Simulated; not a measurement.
# K$_{2}$Se: a fit and a missing row

K$_{2}$Se, Fm-3m, a = 7.676 Å. The program: r2SCAN, PAW, 500 eV, Γ-centred 6×6×6 mesh on 3 atoms, Gaussian smearing 0.02 eV; no spin polarisation. Symmetry fixes shape and atoms, so the cell is only scaled; pressure is positive in compression.

| V (Å³/atom) | P (GPa) |
| --- | --- |
| 35.428 | 1.30 |
| 36.559 | 0.62 |
| 37.690 | 0.04 |
| 38.820 | -0.45 |
| 39.951 | ? |

Task: Take V0 = 37.690 Å³/atom, count pressures from its P0 = 0.04 GPa, fit the third-order Birch–Murnaghan form to the other rows, and predict the missing pressure.

Result: With the Eulerian strain f = ½[(V0/V)^(2/3) − 1] and y = (P − P0)/[3f(1 + 2f)^(5/2)], the form is the line y = B0 + 1.5 B0 (B0′ − 4) f. Rows (f, y): 0.02106, 17.99; 0.01026, 17.91; -0.00975, 17.60. Means f = 0.007190, y = 17.833; Σ(Δf)² = 0.0004888, ΣΔfΔy = 0.006361; the slope is their ratio. y = 17.74 + 13.01 f GPa, so B0 = 17.7 GPa and B0′ = 4 + 2 × (13.01)/(3 × 17.74) = 4.49. At V = 39.951, f = -0.01905, y = 17.492 and P = -0.87 GPa. The run gave -0.87 GPa, the same to the digits shown. The form still works here, 33 % of the fitted range beyond its end.

Wall time of the runs with 3 atoms in the input, where recorded: r2SCAN single point (4 runs), 4.7 to 6.6 s each; r2SCAN cell relaxation, 10 s. They ran on one thread of Intel Xeon Platinum 8488C (Sapphire Rapids). The times give a sense of scale, and aren't a controlled comparison. The hosts were shared, so the times are rough. The program was a development build.
